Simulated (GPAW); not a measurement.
# BaO (Fm-3m) in GPAW: equation of state

How stiff is BaO in PBEsol, and what volume does it want? The cell is scaled to several volumes.

Program: GPAW 26.7.0. These are calculated values, not measurements. Logs are shortened: lines on timing, memory, paths and dates and some standing lists are left out, and cuts for length are marked. The log counts tension as positive stress, the text compression.

### 1 Starting point

It takes space group Fm-3m (No. 225, cubic). The conventional cell has a = 5.500 Å, b = 5.500 Å, c = 5.500 Å, α = 90.00°, β = 90.00°, γ = 90.00°. Around Ba (site symmetry m-3m) lie 6 O at 2.75 Å. O (site symmetry m-3m) has 6 Ba at 2.75 Å as nearest neighbours.

### 2 Equation of state, PBEsol

The input, run.py:

```python
from ase import Atoms
from ase.eos import EquationOfState
from ase.io import Trajectory
from ase.units import GPa
from gpaw import GPAW, PW, setup_paths

setup_paths.insert(0, '.')

atoms = Atoms(['Ba', 'O'],
              cell=[[0.0, 2.75, 2.75],
                    [2.75, 0.0, 2.75],
                    [2.75, 2.75, 0.0]],
              scaled_positions=[[0.0, 0.0, 0.0],
                                [0.5, 0.5, 0.5]],
              pbc=True)

traj = Trajectory('eos.traj', 'w')
volumes, energies = [], []
for x in [0.94, 0.96, 0.98, 1.0, 1.02, 1.04, 1.06]:
    a = atoms.copy()
    a.set_cell(atoms.cell * x**(1 / 3), scale_atoms=True)
    calc = GPAW(mode=PW(800),
                xc='PBEsol',
                kpts={'size': (8, 8, 8), 'gamma': True},
                occupations={'name': 'fermi-dirac', 'width': 0.05},
                nbands=16,
                convergence={'density': 1e-05, 'energy': 1e-05},
                maxiter=150,
                txt=f'eos-{x:.2f}.txt')
    a.calc = calc
    energies.append(a.get_potential_energy(force_consistent=True))
    volumes.append(a.get_volume())
    p = -a.get_stress()[:3].mean() / GPa
    calc.write(f'eos-{x:.2f}.gpw')
    traj.write(a)
    print(f'{x:.2f} {volumes[-1]:10.4f} A^3 {energies[-1]:14.6f} eV {p:9.3f} GPa', flush=True)

v0, e0, B = EquationOfState(volumes, energies, eos='birchmurnaghan').fit()
print(f'V0 = {v0:.4f} A^3, E0 = {e0:.6f} eV, B0 = {B / GPa:.2f} GPa')
```

Potentials or basis: PAW data sets generated in the run's folder for this functional, pw.

Started as:

```console
$ gpaw-setup -f PBEsol Ba O
$ OMP_NUM_THREADS=1 python run.py
```

The program printed:

```text
__  _  _
 | _ |_)|_||  |
 |__||  | ||/\| - 26.7.0

Input parameters:
  mode=PW(ecut=800.0),
  convergence={'density': 1e-05, 'energy': 1e-05},
  kpts=MonkhorstPack(size=(8, 8, 8), gamma=True),
  maxiter=150,
  nbands=16,
  occupations=Occupations(name='fermi-dirac', width=0.05),
  xc=XC(name='PBEsol')

Diagonalizing LCAO Hamiltonian
Converting LCAO to pw mode

               O

       Ba

Atoms  # Å, Bohr magnetons
|   | symbol |        x |        y |        z |    initial magnetic moments |
|---|--------|----------|----------|----------|-----------------------------|
| 0 |     Ba | 0.000000 | 0.000000 | 0.000000 | ( 0.0000,  0.0000,  0.0000) |
| 1 |      O | 2.693862 | 2.693862 | 2.693862 | ( 0.0000,  0.0000,  0.0000) |

Unit cell  # Å
| periodic |        x |        y |        z |  lengths |    angles |
|----------|----------|----------|----------|----------|-----------|
|      yes | 0.000000 | 2.693862 | 2.693862 | 3.809696 | 60.000000 |
|      yes | 2.693862 | 0.000000 | 2.693862 | 3.809696 | 60.000000 |
|      yes | 2.693862 | 2.693862 | 0.000000 | 3.809696 | 60.000000 |

Number of symmetries: 48
Symmetry operations  # r_c * U_cc + t_c -> r_c
|    | kind |            matrix            |
|----|------|------------------------------|
|  0 |  σ   |  1, 0, 0,  1, 0,-1,  1,-1, 0 |
|  1 |  C2  |  1, 0, 0,  1,-1, 0,  1, 0,-1 |
|  2 |  E   |  1, 0, 0,  0, 1, 0,  0, 0, 1 |
|  3 |  σ   |  1, 0, 0,  0, 0, 1,  0, 1, 0 |
|  4 |  C4  |  1, 0,-1,  1, 0, 0,  1,-1, 0 |
|  5 |  S6  |  1, 0,-1,  1,-1, 0,  1, 0, 0 |
|  6 |  σ   |  1, 0,-1,  0, 1,-1,  0, 0,-1 |
|  7 |  C3  |  1, 0,-1,  0, 0,-1,  0, 1,-1 |
|  8 |  S6  |  1,-1, 0,  1, 0, 0,  1, 0,-1 |
|  9 |  C4  |  1,-1, 0,  1, 0,-1,  1, 0, 0 |
| 10 |  C3  |  1,-1, 0,  0,-1, 1,  0,-1, 0 |
| 11 |  σ   |  1,-1, 0,  0,-1, 0,  0,-1, 1 |
| 12 |  σ   |  0, 1, 0,  1, 0, 0,  0, 0, 1 |
| 13 |  C4  |  0, 1, 0,  0, 1,-1, -1, 1, 0 |
| 14 |  C3  |  0, 1, 0,  0, 0, 1,  1, 0, 0 |
| 15 |  S6  |  0, 1, 0, -1, 1, 0,  0, 1,-1 |
| 16 |  C2  |  0, 1,-1,  1, 0,-1,  0, 0,-1 |
| 17 |  σ   |  0, 1,-1,  0, 1, 0, -1, 1, 0 |
| 18 |  S4  |  0, 1,-1,  0, 0,-1,  1, 0,-1 |
| 19 |  C4  |  0, 1,-1, -1, 1, 0,  0, 1, 0 |
| 20 |  C3  |  0, 0, 1,  1, 0, 0,  0, 1, 0 |
| 21 |  σ   |  0, 0, 1,  0, 1, 0,  1, 0, 0 |
| 22 |  S6  |  0, 0, 1,  0,-1, 1, -1, 0, 1 |
| 23 |  C4  |  0, 0, 1, -1, 0, 1,  0,-1, 1 |
| 24 |  S4  |  0, 0,-1,  1, 0,-1,  0, 1,-1 |
| 25 |  C3  |  0, 0,-1,  0, 1,-1,  1, 0,-1 |
| 26 |  C2  |  0, 0,-1,  0,-1, 0, -1, 0, 0 |
| 27 |  S6  |  0, 0,-1, -1, 0, 0,  0,-1, 0 |
| 28 |  S4  |  0,-1, 1,  1,-1, 0,  0,-1, 0 |
| 29 |  C4  |  0,-1, 1,  0, 0, 1, -1, 0, 1 |
| 30 |  C2  |  0,-1, 1,  0,-1, 0,  1,-1, 0 |
| 31 |  σ   |  0,-1, 1, -1, 0, 1,  0, 0, 1 |
| 32 |  C3  |  0,-1, 0,  1,-1, 0,  0,-1, 1 |
| 33 |  S6  |  0,-1, 0,  0, 0,-1, -1, 0, 0 |
| 34 |  S4  |  0,-1, 0,  0,-1, 1,  1,-1, 0 |
| 35 |  C2  |  0,-1, 0, -1, 0, 0,  0, 0,-1 |
| 36 |  C2  | -1, 1, 0,  0, 1, 0,  0, 1,-1 |
| 37 |  S6  | -1, 1, 0,  0, 1,-1,  0, 1, 0 |
| 38 |  S4  | -1, 1, 0, -1, 0, 1, -1, 0, 0 |
| 39 |  C3  | -1, 1, 0, -1, 0, 0, -1, 0, 1 |
| 40 |  S6  | -1, 0, 1,  0, 0, 1,  0,-1, 1 |
| 41 |  C2  | -1, 0, 1,  0,-1, 1,  0, 0, 1 |
| 42 |  C3  | -1, 0, 1, -1, 1, 0, -1, 0, 0 |
| 43 |  S4  | -1, 0, 1, -1, 0, 0, -1, 1, 0 |
| 44 |  C2  | -1, 0, 0,  0, 0,-1,  0,-1, 0 |
| 45 |  i   | -1, 0, 0,  0,-1, 0,  0, 0,-1 |
| 46 |  σ   | -1, 0, 0, -1, 1, 0, -1, 0, 1 |
| 47 |  C2  | -1, 0, 0, -1, 0, 1, -1, 1, 0 |

BZ-sampling:
  Number of BZ points: 512
  Number of IBZ points: 29

  Monkhorst-Pack size: [8, 8, 8]
  Monkhorst-Pack shift: [0.0625, 0.0625, 0.0625]

K-points  # in reciprocal-cell coordinates
|     |                                coordinates |     weight |
|-----|--------------------------------------------|------------|
|   0 | (  0.00000000,   0.00000000,   0.00000000) | 0.00195312 |
|   1 | (  0.12500000,   0.12500000,   0.00000000) | 0.01171875 |
|   2 | (  0.12500000,   0.12500000,   0.12500000) | 0.01562500 |
|   3 | (  0.25000000,   0.12500000,   0.12500000) | 0.02343750 |
|   4 | (  0.25000000,   0.25000000,   0.00000000) | 0.01171875 |
|   5 | (  0.25000000,   0.25000000,   0.12500000) | 0.04687500 |
|   6 | (  0.25000000,   0.25000000,   0.25000000) | 0.01562500 |
|   7 | (  0.37500000,   0.25000000,  -0.37500000) | 0.04687500 |
|   8 | (  0.37500000,   0.25000000,   0.12500000) | 0.04687500 |
|   9 | (  0.37500000,   0.25000000,   0.25000000) | 0.04687500 |
| ... |                                            |            |
|  28 | (  0.50000000,   0.50000000,   0.50000000) | 0.00781250 |

Plane wave coefficients: 2044
Cutoff: 800.0 eV

Spin-components: 1 (collinear spins)
Bands:           16
Projectors:      11
Spin-degeneracy: 2
Datatype:        complex128

Parallelization:
  kpt:    1
  domain: 1
  band:   1

Density:
  Valence electrons: 16.0
  Components: 1
  Grid points: [25 25 25]
  Charge: 0.0  # |e|

Potential:
  Grid points: [25 25 25]

species:
  Ba:
    name:    Barium
    Z:       56.0
    valence: 10
    core:    46
    charge:  0.0  # [|e|]
    compensation charges:
      type: gauss
      rc: 0.37  # [Å]
      lmax: 2
    cutoffs:
      filter: 2.06  # [Å]
      core: 2.33  # [Å]
    projectors
    | kind |    occ | energy [eV] | rcut [Å] |
    |------|--------|-------------|----------|
    |   5s |  2.000 |     -33.673 |    1.164 |
    |   6s |  2.000 |      -3.245 |    1.164 |
    |   5p |  6.000 |     -18.749 |    1.164 |
    |    p |        |       0.000 |    1.164 |
    |    d |        |       0.000 |    1.164 |
    |    d |        |      27.211 |    1.164 |

    Using partial waves for Ba as LCAO basis

  O:
    name:    Oxygen
    Z:       8.0
    valence: 6
    core:    2
    charge:  0.0  # [|e|]
    compensation charges:
      type: gauss
      rc: 0.21  # [Å]
      lmax: 2
    cutoffs:
      filter: 1.17  # [Å]
      core: 0.83  # [Å]
    projectors
    | kind |    occ | energy [eV] | rcut [Å] |
    |------|--------|-------------|----------|
    |   2s |  2.000 |     -23.808 |    0.688 |
    |   2p |  4.000 |      -8.972 |    0.598 |
    |    s |        |       3.404 |    0.688 |
    |    p |        |      18.239 |    0.598 |
    |    d |        |       0.000 |    0.619 |

    Using partial waves for O as LCAO basis

Reference energy: -223224.694963  # eV

eigensolver:
  PPCG
  Converge bands: occupied
  niter=2

density mixing:
  MSR1-Mixer
  Pratt-step length: 0.05
  Maximum mixing coefficient: 0.75
  Old densities: 10
  SVD Regularization: 0.005
  Good broyden scale: 1.0
  Trust region scale: 1.0
  Backstep threshold: 4.0
  History deletion threshold: 6.0
  Fourier metric: weight=20.0, sigma=0.015

occupation numbers:
  Fermi-Dirac:
    width: 0.0500  # eV

poisson solver:
  ecut: 6400.0  # eV

xc functional:
  name: PBEsol with 2 nearest neighbor stencil

convergence criteria:
- Maximum integral of absolute [dens]ity change: 1e-05 electrons / valence electron
- Maximum [total energy] change in last 3 cyles: 1e-05 eV / valence electron
- Maximum integral of absolute [eigenst]ate change: 4e-08 eV^2 / valence electron
maximum number of iterations: 150

SCF iterations
|iter     | |      energy | eigst |  dens |
|---------|-|-------------|-------|-------|
|iter:   1| |  -14.322503 | +0.52 |       |
|iter:   2| |  -13.782732 | -1.89 | -0.90 |
|iter:   3| |  -12.599539 | -1.25 | -0.97 |
|iter:   4| |  -12.561288 | -2.37 | -1.42 |
|iter:   5| |  -12.555667 | -3.28 | -1.65 |
|iter:   6| |  -12.555008 | -4.42 | -2.45 |
|iter:   7| |  -12.555074 | -4.99 | -2.86 |
|iter:   8| |  -12.555072c| -6.62 | -3.55 |
|iter:   9| |  -12.555072c| -7.49c| -4.19 |
|iter:  10| |  -12.555072c| -8.34c| -5.03c|

Converged in 10 steps
Energy contributions relative to reference atoms: (reference = -223224.694963)

Energy contributions:
  Kinetic:          19.427586
  Coulomb:         -15.993133
  Zero:              0.182223
  External:          0.000000
  Xc:              -16.171748
  Entropy:          -0.000000
  Spinorbit:         0.000000
  ----------------------------
  Free energy:     -12.555072
  Extrapolated:    -12.555072

dipole moment: (-32.568641, -32.568641, -32.568641)  # |e|*Ang

Fermi level: 8.822
Eigenvalues  # (at kpt = [0.000, 0.000, 0.000])
| band index |      eig [eV] | occ [0-2] |
|------------|---------------|-----------|
|          0 |       -17.844 |     2.000 |
|          1 |        -7.132 |     2.000 |
|          2 |        -2.176 |     2.000 |
|          3 |        -2.176 |     2.000 |
|          4 |        -2.176 |     2.000 |
|          5 |         7.400 |     2.000 |
|          6 |         7.400 |     2.000 |
|          7 |         7.400 |     2.000 |
|          8 |        11.765 |     0.000 |
|          9 |        12.588 |     0.000 |
|         10 |        12.588 |     0.000 |
|         11 |        12.588 |     0.000 |
|         12 |        15.094 |     0.000 |
|         13 |        15.094 |     0.000 |
|         14 |        17.481 |     0.000 |
|         15 |        27.081 |     0.000 |

Gap: 1.556 eV
Transition (v -> c):
  (s=0, k=24, n=7, [0.50, 0.50, 0.00]) -> (s=0, k=24, n=8, [0.50, 0.50, 0.00])
No difference between direct/indirect transitions

Stress tensor  # eV/Ang^3
|         x |         y |         z |
|-----------|-----------|-----------|
| -0.040938 | -0.000000 | -0.000000 |
| -0.000000 | -0.040938 |  0.000000 |
| -0.000000 |  0.000000 | -0.040938 |

# Writing to eos-0.94.gpw (mode='')
```

Run time: 2.7 min. Hardware: 1 thread of Arm Neoverse V1, shared host; peak memory 0.32 GiB.

Results:

* Equilibrium volume: 21.03 Å³/atom
* Bulk modulus: 77 GPa
* Pressure derivative of the bulk modulus: 4.5

Energy against volume, from the lowest point:
```csv
volume (Å³/atom),energy (meV/atom)
19.549,28.06
19.965,13.75
20.381,4.63
20.797,0.20
21.213,0.00
21.629,3.52
22.045,10.41
```
